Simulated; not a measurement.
Zn2SeS: do energies and stresses tell the same story?

Theory: DFT PBE, scalar-relativistic, plane waves, PAW.

Cutoff 420 eV; k points 8×8×6 on the computed 4-atom cell (Γ-centred); Gaussian smearing, width 0.02 eV; no spin polarisation.

Relaxed cell: P-4m2, a = 3.950 Å, b = 3.950 Å, c = 5.587 Å, α = 90.00°, β = 90.00°, γ = 90.00°, 4 atoms in the primitive cell. Whether it is the stable form of this composition wasn't checked.

Energies at zero smearing and pressures from the stress tensor, at volumes with shape and atoms relaxed:
```json
{"V (Å³/atom)": "19.179", "E − E(first) (meV/atom)": "0.00", "P (GPa)": "10.72"}
{"V (Å³/atom)": "19.833", "E − E(first) (meV/atom)": "-36.69", "P (GPa)": "7.35"}
{"V (Å³/atom)": "20.487", "E − E(first) (meV/atom)": "-60.71", "P (GPa)": "4.50"}
{"V (Å³/atom)": "21.141", "E − E(first) (meV/atom)": "-74.02", "P (GPa)": "2.09"}
{"V (Å³/atom)": "21.795", "E − E(first) (meV/atom)": "-78.25", "P (GPa)": "0.04"}
{"V (Å³/atom)": "22.448", "E − E(first) (meV/atom)": "-74.77", "P (GPa)": "-1.70"}
{"V (Å³/atom)": "23.102", "E − E(first) (meV/atom)": "-64.77", "P (GPa)": "-3.17"}
{"V (Å³/atom)": "23.974", "E − E(first) (meV/atom)": "-42.97", "P (GPa)": "-4.79"}
```

Task: Check P = −dE/dV between neighbouring volumes, and get the bulk modulus from the pressures alone.

Result: With 1 eV/Å³ = 160.2 GPa:
| middle V (Å³/atom) | −ΔE/ΔV (GPa) | mean P (GPa) |
| --- | --- | --- |
| 19.506 | 8.990 | 9.039 |
| 20.160 | 5.887 | 5.929 |
| 20.814 | 3.261 | 3.295 |
| 21.468 | 1.035 | 1.064 |
| 22.122 | -0.851 | -0.828 |
| 22.775 | -2.451 | -2.432 |
| 23.538 | -4.006 | -3.977 |

The two differ by 0.05 GPa at most. The mean of two end pressures misses the average over a step by about ΔV² P″/12, up to 0.05 GPa here; with that taken off 0.00 GPa remains. Around V = 21.795 Å³/atom, the two neighbours give B = −V ΔP/ΔV = 21.795 × 3.78 / 1.308 = 63.1 GPa, against B0 = 62.5 GPa from the Birch–Murnaghan fit of the energies.

Wall time of the runs with 4 atoms in the input, where recorded: PBE fixed-volume relaxation (7 runs), 45 to 57 s each; PBE cell relaxation, 72 s; PBE single point, 1.9 min. They ran on one thread of Arm Neoverse V1. Launch command: `dft run input.yaml --threads 1 --pin off --max-ram 2560MiB --backend cpu --events-out ev --progress --plain --runs-dir out`. This isn't a like-for-like benchmark. The hosts were shared, so the times are rough. The program was a development build.
